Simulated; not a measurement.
# VO2 (Pnnm): further runs, part 2 of 2

### 3 Relaxation of cell and atoms, PBE+D4, collinear spin, ferromagnetic start

File input.yaml:

```yaml
crystal:
  lattice:
    - [4.478754, 0.0, 0.0]
    - [0.0, 4.529512, 0.0]
    - [0.0, 0.0, 3.03751]
  atoms:
    - { symbol: V, position: [0.5, 0.5, 0.0], spin: 2.0 }
    - { symbol: V, position: [0.0, 0.0, 0.5], spin: 2.0 }
    - { symbol: O, position: [0.790267, 0.191674, 0.0] }
    - { symbol: O, position: [0.209733, 0.808326, 0.0] }
    - { symbol: O, position: [0.709733, 0.691674, 0.5] }
    - { symbol: O, position: [0.290267, 0.308326, 0.5] }
hamiltonian:
  xc: pbe
  pseudopotentials: { kind: paw }
  dispersion: d4
magnetization:
  spin_polarized: true
kpoints:
  mp_grid: { grid: [6, 6, 9] }
scf:
  occupations: { method: fermi_dirac, width: 0.05 }
output:
  forces: true
  stress: true
  write_density: true
  write_potential: true
  elf: true
  volumetric_format: npy
relax:
  f_tol: 0.01
  max_steps: 40
  cell: { stress_tol: 0.05 }
```

Potentials or basis: built-in PAW.

Command:

```bash
$ dft run input.yaml --threads 2 --pin off --max-ram 5632MiB --backend cpu --events-out ev --progress --plain --runs-dir out
```

Standard output:

```text
Warning: RAYON_NUM_THREADS=2 ignored (pool sized by the plan → 2); use --threads N
Engine: dft, x86_64-unknown-linux-gnu
Pseudopotentials: kind: paw
Pseudopotential: V, paw, valence charge 13, recommended cutoff 420 eV (normal), V.paw
Pseudopotential: O, paw, valence charge 6, recommended cutoff 420 eV (normal), O.paw
Functional definition: PBE
  parameter kappa = 0.804
  parameter beta = 0.06672455060314922
  exchange = pbe_x(kappa = kappa, mu = beta*pi^2/3)
  correlation = pbe_c(beta = beta)
[... 199 lines left out ...]
  k-point 2 ↑: bands = ["-54.8814", "-54.8742", "-28.7927", "-28.7778", "-28.7040", "-28.7040", "-28.6329", "-28.6329", "-8.4703", "-7.2856", "-7.1345", "-7.1339", "3.9954", "4.3854", "4.8873", "5.1488", "5.1495", "6.2443", "7.2022", "7.5361", "7.5362", "8.0370", "8.0381", "9.4107", "10.6137", "10.8601", "11.1560", "11.5908", "11.5913", "12.7618", "13.6323", "14.8229", "14.8233"]
  k-point 79 ↓: bands = ["-53.7590", "-53.7590", "-27.9474", "-27.9474", "-27.5795", "-27.5795", "-27.5203", "-27.5203", "-7.4889", "-7.4889", "-7.2934", "-7.2934", "4.6275", "4.6275", "4.6636", "4.6636", "5.9223", "5.9223", "6.4971", "6.4971", "8.1858", "8.1858", "8.8435", "8.8435", "12.2640", "12.2640", "12.6184", "12.6184", "12.9134", "12.9134", "15.3127", "15.3127", "15.3909"]
--- Relaxed structure (7 steps of the walk, 7 accepted, 2 SCFs on fresh bases) ---
  F+E_penalty+E_count = -8100.10093527 eV   max|allowed force component| = 1.028e-4 eV/Å   (the final SCF, on the basis selected at the relaxed cell)
  cell:  # Å, volume = 58.5876 Å³
    - [4.552586594066641, 4.6406809254484305e-33, 1.3226083452111748e-17]
    - [4.693274063234183e-33, 4.5540638911938, -3.0920356264346965e-33]
    - [8.96998601544625e-18, -2.073532233859112e-33, 2.8258475181676124]
  atoms:
    - { symbol: V, position: [0.5, 0.49999999999999994, -3.851859888774472e-34] }
    - { symbol: V, position: [6.051918527371103e-20, 1.0629897571676761e-35, 0.49999999999999994] }
    - { symbol: O, position: [0.7993707257190006, 0.20044682566586816, -7.451417397342364e-19] }
    - { symbol: O, position: [0.20062927428099936, 0.7995531743341318, 7.451417397342359e-19] }
    - { symbol: O, position: [0.7006292742809993, 0.700446825665868, 0.49999999999999994] }
    - { symbol: O, position: [0.29937072571900053, 0.29955317433413187, 0.49999999999999994] }
```

rho_z.tsv:

```text
# z_ang	rho[e/angstrom^3]	rho_spin[e/angstrom^3]
# format = dft-planar-average/11
# lattice	4.552586594	0.000000000	0.000000000
# lattice	0.000000000	4.554063891	-0.000000000
# lattice	0.000000000	-0.000000000	2.825847518
# sites	6
# site	23	2.276293297	2.277031946	0.000000000
# site	23	0.000000000	-0.000000000	1.412923759
# site	8	3.639204450	0.912847651	0.000000000
# site	8	0.913382144	3.641216240	0.000000000
# site	8	3.189675442	3.189879596	1.412923759
# site	8	1.362911153	1.364184295	1.412923759
0.000000	1.299632e0	5.172095e-2
0.141292	1.210978e0	4.749782e-2
0.282585	9.813976e-1	3.784896e-2
0.423877	7.080643e-1	2.814574e-2
0.565170	5.023418e-1	2.146745e-2
0.706462	4.290271e-1	1.906666e-2
[... 12 lines left out ...]
2.543263	9.813976e-1	3.784896e-2
2.684555	1.210978e0	4.749782e-2
```

It took 69 s on 2 threads of Intel Xeon Platinum 8488C (Sapphire Rapids), shared host; peak memory 0.6 GiB.

Results:

* Free energy: -8100.1009 eV
* Relaxed volume: 9.76 Å³/atom
* Relaxed cell: a = 4.553 Å, b = 4.554 Å, c = 2.826 Å, α = 90.00°, β = 90.00°, γ = 90.00°
* Space group after relaxing (to 0.05 Å): P4_2/mnm (No. 136)
* Energy gained by relaxing: 58.9 meV/atom
* Ionic steps: 9
* Pressure after relaxing: 0.0 GPa
* Band gap on the k mesh: none (metal or under the smearing width)
* Net moment: 2.00 μB per cell
* Absolute moment: 2.40 μB per cell
* Site moments: V +0.82; O -0.04 μB

The path:
```csv
step,energy change (eV),largest force (eV/Å),volume (Å³)
1,0.0000,0.2718,61.62
2,-0.2744,0.5143,59.69
3,-0.3503,0.1379,57.85
4,-0.3582,0.0718,58.51
5,-0.3592,0.0060,58.63
6,-0.3592,0.0012,58.63
7,-0.3531,0.0013,58.63
8,-0.3535,0.0001,58.59
9,-0.3532,0.0001,58.59
```

Final structure:
```
V O
1.0
     4.55259    0.00000    0.00000
     0.00000    4.55406    0.00000
     0.00000    0.00000    2.82585
V O
2 4
Cartesian
  2.2763 2.2770 0.0000
  0.0000 0.0000 1.4129
  3.6392 0.9128 0.0000
  0.9134 3.6412 0.0000
  3.1897 3.1899 1.4129
  1.3629 1.3642 1.4129
```

Caveat: the plane-wave basis is chosen anew once the cell has moved, so the energies of steps on either side of that aren't comparable; the pressure holds a Pulay correction of +0.8 GPa for the finite cutoff; semilocal functionals often make such compounds metallic where correlation or magnetic order opens a gap, which also shifts bond lengths; pairwise dispersion overbinds metals, which lowers pressure and volume.

### 4 Relaxation of cell and atoms, PBEsol+D4, collinear spin, ferromagnetic start

Edit input.yaml of step 3 so:

```diff
@@ -13,3 +13,3 @@
 hamiltonian:
-  xc: pbe
+  xc: pbesol
   pseudopotentials: { kind: paw }
@@ -25,6 +25,2 @@
   stress: true
-  write_density: true
-  write_potential: true
-  elf: true
-  volumetric_format: npy
 relax:
```

Command:

```bash
$ dft run input.yaml --threads 2 --pin off --max-ram 5632MiB --backend cpu --events-out ev --progress --plain --runs-dir out
```

It took 62 s on 2 threads of Intel Xeon Platinum 8488C (Sapphire Rapids), shared host; peak memory 0.59 GiB.

Results (log left out):

* Free energy: -8019.1081 eV
* Relaxed volume: 9.52 Å³/atom
* Relaxed cell: a = 4.521 Å, b = 4.522 Å, c = 2.794 Å, α = 90.00°, β = 90.00°, γ = 90.00°
* Space group after relaxing (to 0.05 Å): P4_2/mnm (No. 136)
* Energy gained by relaxing: 88.1 meV/atom
* Ionic steps: 9
* Pressure after relaxing: 0.0 GPa
* Net moment: 1.95 μB per cell
* Absolute moment: 2.27 μB per cell
* Site moments: V +0.78; O -0.03 μB

Step by step:
```tsv
step	energy change (eV)	largest force (eV/Å)	volume (Å³)
1	0.0000	0.3196	61.62
2	-0.4262	0.5060	58.70
3	-0.5298	0.1013	56.44
4	-0.5403	0.0129	57.10
5	-0.5398	0.0067	57.22
6	-0.5401	0.0005	57.20
7	-0.5286	0.0003	57.20
8	-0.5293	0.0020	57.11
9	-0.5288	0.0019	57.11
```

Final structure:
```
CELL_PARAMETERS angstrom
4.52051 0.00000 0.00000
0.00000 4.52153 0.00000
0.00000 0.00000 2.79418
ATOMIC_POSITIONS crystal
V 0.50000 0.50000 0.00000
V 0.00000 0.00000 0.50000
O 0.79868 0.20116 0.00000
O 0.20132 0.79884 0.00000
O 0.70132 0.70116 0.50000
O 0.29868 0.29884 0.50000
```

Caveat: the plane-wave basis is chosen anew once the cell has moved, so the energies of steps on either side of that aren't comparable; the pressure holds a Pulay correction of +0.9 GPa for the finite cutoff; the PAW data sets come from PBE, with cores solved anew for the run's functional, which leaves a small shift of forces and pressure.

### 5 Summary

| level | pressure (GPa) | moment (μB) | relaxed volume (Å³/atom) |
| --- | --- | --- | --- |
| PBEsol+D3(BJ) | 0.0 | 1.95 | 9.48 |
| PBE+D4 | 0.0 | 2.00 | 9.76 |
| PBEsol+D4 | 0.0 | 1.95 | 9.52 |

Alike in all rows: task relaxation of cell and atoms; potentials or basis built-in PAW; spin collinear, ferromagnetic start; cell relaxed; k mesh 6 × 6 × 9; cutoff (eV) 420; smearing fermi-dirac 0.05 eV.

Caveats: the plane-wave basis is chosen anew once the cell has moved, so the energies of steps on either side of that aren't comparable; the PAW data sets come from PBE, with cores solved anew for the run's functional, which leaves a small shift of forces and pressure (some runs); semilocal functionals often make such compounds metallic where correlation or magnetic order opens a gap, which also shifts bond lengths (some runs); pairwise dispersion overbinds metals, which lowers pressure and volume (some runs).

Absolute energies hang on the potentials; compare differences alone.
